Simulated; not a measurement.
Structure from Materials Project entry mp-1033 (possibly hypothetical), not relaxed further.

An input for BeNi and the output that it gave: DFT, PBEsol, all-electron LAPW, scalar-relativistic.

Command: `dft run input.yaml --threads 1 --pin off --max-ram 2048MiB --backend cpu --events-out ev --progress --plain --runs-dir out` The run took 16 s on 1 thread of Arm Neoverse V2 (shared host).

```yaml
crystal:
  lattice:
    - [2.58699959, 0.0, 0.0]
    - [0.0, 2.58699959, 0.0]
    - [0.0, 0.0, 2.58699959]
  atoms:
    - { symbol: Be, position: [0.0, 0.0, 0.0] }
    - { symbol: Ni, position: [0.5, 0.5, 0.5] }
kpoints:
  mp_grid: { grid: [14, 14, 14] }
  band_path:
    path:
      - [0.0, 0.0, 0.0]
      - [0.0, 0.5, 0.0]
      - [0.5, 0.5, 0.0]
      - [0.0, 0.0, 0.0]
      - [0.5, 0.5, 0.5]
      - [0.0, 0.5, 0.0]
      - [0.5, 0.5, 0.5]
      - [0.5, 0.5, 0.0]
    npoints: 14
scf:
  occupations: { method: fermi_dirac, width: 0.03 }
hamiltonian:
  xc: pbesol
  pseudopotentials: { kind: all_electron, lapw: { basis_error: 0.0005 } }
output:
  forces: true
  stress: true
  eigenvalues: true
  populations: true
  dos: { projected: true, de: 0.2, e_range: [-14, 8] }
```

The log:

```
Be: projections on atomic orbitals take those of the free atom 1s2 2s2, of charge +0.00 (hamiltonian.pseudopotentials.projection_atoms)
Ni: projections on atomic orbitals take those of the free atom 1s2 2s2 2p6 3s2 3p6 3d8 4s2, of charge +0.00 (hamiltonian.pseudopotentials.projection_atoms)
LAPW: plane waves up to 8.951 Å⁻¹, error target 5.0e-4 eV per atom; small_component_spin mean_spin; Be in spheres of 0.947 Å, 4 of its electrons in bands, Dirac shells []; Ni in spheres of 1.293 Å, 18 of its electrons in bands, Dirac shells []
Engine: dft
Pseudopotentials: kind: all_electron
Pseudopotential: Be, LAPW, valence charge 4, Koelling and Harmon's equation, gaussian nucleus
Pseudopotential: Ni, LAPW, valence charge 18, Koelling and Harmon's equation, gaussian nucleus
Functional definition: PBEsol
  exchange = pbesol_x
  correlation = pbesol_c
Crystal: 2 atoms, lattice volume = 17.314 Å³
Basis set: ecut = 305.2500987642223 eV, 203 PW (Γ), exchange–correlation at level 2
Bands: 15, of which v1, the nominal top of the filled ones, is band 11 counted from 1 (10 counted from 0)
Symmetry: 48 space group operations
Space group: Pm-3m (ITA 221), of the structure as read, at distance tolerance 2.6e-5 Å
k-points: 120 of 2744
Non-local potential: Be, projectors of the file, none
Non-local potential: Ni, projectors of the file, none
Initial density: superposition of atomic densities (chi_scale 0.1, normalization cell, long waves kept (reshape's long-wave potential 0.00 eV rms))
Initial wavefunctions: plane waves of lowest kinetic energy (no species holds an atomic orbital)
Functional: x = pbesol(κ = 0.804, μ = 0.12345679012345678), c = pbesol(β = 0.046)
iter 1 solved again at ethr=5.02e-6 eV; its pass at ethr=1.00e-1 eV (dr2=1.11e-3 eV) is discarded
SCF iter   1: F=—  HF=-41748.630443 eV  |F-HF|=—  |Δ(HF+E_count)|=         —  Δρ=3.54e-3  dr2=1.09e-3  ethr=5.02e-6  ⟨swp⟩=4.0  Hψ=15965  notcnv=0
preconditioner: auto → none  [metal: Δε(μ)=0.004 eV  Ē_g=10.661 eV  σ=0.030 eV  W_gap=0.03  n_scr=6 (ndim 8)  ℏωp=30.9 eV  f_vac=0.000  D(μ)=1.10/eV (n_scr^D=6)  sad-step TF]
SCF iter   2: F=—  HF=-41748.643100 eV  |F-HF|=—  |Δ(HF+E_count)|=   1.27e-2  Δρ=1.04e-2  dr2=2.28e-2  ethr=4.96e-6  ⟨swp⟩=3.0  Hψ=5955  notcnv=0  recentre
SCF iter   3: F=—  HF=-41748.619367 eV  |F-HF|=—  |Δ(HF+E_count)|=   2.37e-2  Δρ=2.34e-3  dr2=2.71e-4  ethr=4.96e-6  ⟨swp⟩=3.0  Hψ=6043  notcnv=0
SCF iter   4: F=—  HF=-41748.611910 eV  |F-HF|=—  |Δ(HF+E_count)|=   7.46e-3  Δρ=1.31e-3  dr2=2.42e-4  ethr=1.23e-6  ⟨swp⟩=2.7  Hψ=5035  notcnv=0
iter 5 solved again at ethr=2.40e-9 eV; its pass at ethr=1.10e-6 eV (dr2=5.27e-7 eV) is discarded
SCF iter   5: F=—  HF=-41748.611027 eV  |F-HF|=—  |Δ(HF+E_count)|=         —  Δρ=5.47e-5  dr2=5.28e-7  ethr=2.40e-9  ⟨swp⟩=2.7  Hψ=8678  notcnv=0
the basis was enlarged: its passes take 521.9 KiB over the memory plan, 1 of 1 planned eigensolver slots
SCF iter   6: F=—  HF=-41748.611021 eV  |F-HF|=—  |Δ(HF+E_count)|=   5.91e-6  Δρ=4.00e-5  dr2=1.06e-7  ethr=2.40e-9  ⟨swp⟩=2.1  Hψ=4873  notcnv=0
SCF iter   7: F=-41748.611021 eV  HF=-41748.611021 eV  |F-HF|=7.64e-10  |Δ(HF+E_count)|=   5.06e-7  Δρ=2.20e-6  dr2=6.33e-10  ethr=4.83e-10  ⟨swp⟩=2.0  Hψ=4864  notcnv=0
SCF 1 converged in 7 iterations: F = -41748.611021 eV  dr2 = 6.33e-10
NSCF: frozen V_eff on 99 k-points
SCF converged after 7 iterations
Free energy (F): -41748.611021 eV
Harris-Foulkes:  -41748.611021 eV  (|F-HF|=7.64e-10)
Internal energy: -41748.607850 eV  (E = F + TS)
E sigma→0 (E₀):  -41748.609435 eV
Entropy (-TS):   -0.003172 eV (-1.586 meV/atom)
Fermi energy:    15.479578 eV
--- Per-component energies (eV) ---
  E_band       = -484.836461
  E_kinetic    = 42402.985305
  E_xc         = -1773.154585
  E_electrostatic = -82378.438569  (all electrons and nuclei)
  E_smearing   = -0.003172  (= −TS)
  E_closure    = 0.000000  (closes the sum)
  E_atoms      = -41735.867795  (free atoms, spherical and without spin; not in F)
  Σ components = -41748.611021   (vs F -41748.611021, Δ=0.00e0)
  Basis errors (estimates in eV, not in F): energy 8.4e-5 per atom: plane waves 6.9e-5 (5.0e-5 summed), levels above the bands 1.3e-92, relativity 3.7e-9, radial functions 1.5e-5, core shells 3.8e-11; eigenvalues (radial functions only) 2.4e-6; not estimated: angular momenta, meshes, grids; target (lapw.basis_error) 5.0e-4; muffin-tin radii Be 0.947 Å, Ni 1.293 Å
--- Forces (eV/Å), atoms counted from 1 ---
  atom   1  Be    -0.00000000     0.00000000    -0.00000000
  atom   2  Ni     0.00000000    -0.00000000     0.00000000
  max |Σ_I F_I| component: 4.70e-30 eV/Å
--- Stress (GPa, compression-positive) ---
       -0.999876      -0.000000       0.000000
       -0.000000      -0.999876       0.000000
        0.000000       0.000000      -0.999876
  P = ⅓ Tr σ = -0.9999 GPa (-9.999 kbar)
--- Band table (eV; the first three rows and the last of 120) ---
  k-point 0: bands = ["-87.8156", "-83.1440", "-48.3200", "-48.3200", "-48.3200", "4.9666", "11.8075", "11.8075", "14.1605", "14.1605", "14.1605", "22.4377", "22.4377", "22.4377", "29.7800"]
  k-point 1: bands = ["-87.8152", "-83.1439", "-48.3240", "-48.3196", "-48.3196", "5.0707", "11.8188", "11.8282", "14.0975", "14.0975", "14.1648", "21.7962", "22.6040", "22.6040", "29.8029"]
  k-point 2: bands = ["-87.8142", "-83.1438", "-48.3351", "-48.3187", "-48.3187", "5.3790", "11.8396", "11.8867", "13.9288", "13.9288", "14.1768", "20.3814", "23.0822", "23.0822", "29.8712"]
  k-point 119: bands = ["-87.7947", "-83.1403", "-48.3838", "-48.3838", "-48.3838", "10.7652", "10.7652", "10.7652", "14.7876", "14.7876", "21.1338", "21.1338", "21.1338", "21.6433", "21.6433"]
--- Löwdin populations: 2 sites ---
  site symbol       q [e]
     0     Be      3.0798
     1     Ni     28.1230
  spilling = 0.024915 (of n_electrons = 32.000000)
```

Spin polarisation is left out, and whether a magnetic state lies lower isn't shown here.
